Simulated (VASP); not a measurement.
SrNbO3:

```
Nb Sr O
1.0
     4.06969    0.00000    0.00000
     0.00000    4.06969    0.00000
     0.00000    0.00000    4.06969
Nb Sr O
1 1 3
Direct
  0.00000 0.00000 0.00000
  0.50000 0.50000 0.50000
  0.50000 0.00000 0.00000
  0.00000 0.00000 0.50000
  0.00000 0.50000 0.00000
```

The cell comes from a database or a generator and needn't be the stable form of this composition.

| Property | Result |
| --- | --- |
| Program | VASP 6.6.1 |
| Task | relaxation of cell and atoms |
| Functional | r2SCAN |
| Potentials or basis | VASP PAW PBE potentials, release 64 (Nb_sv, Sr_sv, O) |
| Cutoff | 600 eV |
| k mesh | 6 × 6 × 6 |
| Occupations | fermi-dirac, width 0.05 eV |
| Spin | no spin polarisation |

At the start: pressure -4.3 GPa; volume 13.48 Å³/atom.

Where does the relaxation end?

Over 3 steps the energy falls by 4.4 meV/atom and the volume is 13.16 Å³/atom (-2.4 %); space group Pm-3m (No. 221, to 0.05 Å).

The path:
```tsv
step	energy change (eV)	largest force (eV/Å)	pressure (GPa)	volume (Å³)
1	0.0000	0.0000	-4.34	67.40
2	0.0113	0.0000	5.85	63.91
3	-0.0222	0.0000	-0.03	65.80
```

Final structure:
```
Nb Sr O
1.0
     4.03722    0.00000    0.00000
     0.00000    4.03722    0.00000
     0.00000    0.00000    4.03722
Nb Sr O
1 1 3
Direct
  0.00000 0.00000 0.00000
  0.50000 0.50000 0.50000
  0.50000 0.00000 0.00000
  0.00000 0.00000 0.50000
  0.00000 0.50000 0.00000
```

Caveat: the PAW data sets were made with another functional, which shifts forces and pressure a little; an odd number of electrons without spin polarisation forces a metal; a magnetic or distorted state may lie lower.

Timing: the r2SCAN cell relaxation behind this (5 atoms in its input) needed 2.6 min (wall time) on 2 MPI ranks of Intel Xeon 6975P-C (Granite Rapids). The command was `mpirun -np 2 vasp_std > vasp.out`. The host was shared with other jobs.
